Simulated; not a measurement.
Clean, relaxed (001) surface of Ti, space group P6_3/mmc (No. 194) (top face towards +c; atoms held fixed, by place in the list: 1, 2):

```
Ti
1.0
     2.93580    0.00000    0.00000
    -1.46790    2.54247    0.00000
     0.00000    0.00000   23.95429
Ti
4
Direct
  0.66667 0.33333 0.35484
  0.33333 0.66667 0.45161
  0.66667 0.33333 0.55238
  0.33333 0.66667 0.64233
```

Computed with an electronic-structure code, DFT r2SCAN, scalar-relativistic, plane waves, PAW. Plane waves to 500 eV, a k mesh through Γ of 12×12×1 on the computed 4-atom cell and Gaussian smearing (0.10 eV); no spin polarisation. A dipole correction removes the field between periodic images along c.

The adsorption energy is E(slab + adsorbate) − E(slab) − E(free adsorbate, spin-polarised where open-shell). With the adsorbate the cell is lengthened along c to keep the vacuum.

Question: CO is put on the top face (one adsorbate per 7.5 Å²) at each of these sites and relaxed. Order them from strongest to weakest binding.
A. bridge (Ti-Ti) at (0.83, 0.67)
B. top (Ti) at (0.33, 0.67)
C. hollow (Ti-Ti-Ti) at (0.00, 0.00)

Answer: C (-1.59 eV), A (-1.54 eV), B (-1.25 eV).

Each end is the local minimum or symmetric point that its start leads to. The slab is only 7.0 Å thick, so the energies aren't converged with thickness.

Wall times, where recorded: r2SCAN cell relaxation (2 atoms), 23 s on 2 threads; r2SCAN relaxation (5 runs, 2 to 6 atoms), 96 s to 12 min each on 1 to 4 threads. They ran on AMD EPYC 7R43 (Zen 3) or Intel Xeon 6975P-C (Granite Rapids), where recorded. The times give a sense of scale, and aren't a controlled comparison. Some hosts were shared, so the times are rough. The program was a development build.
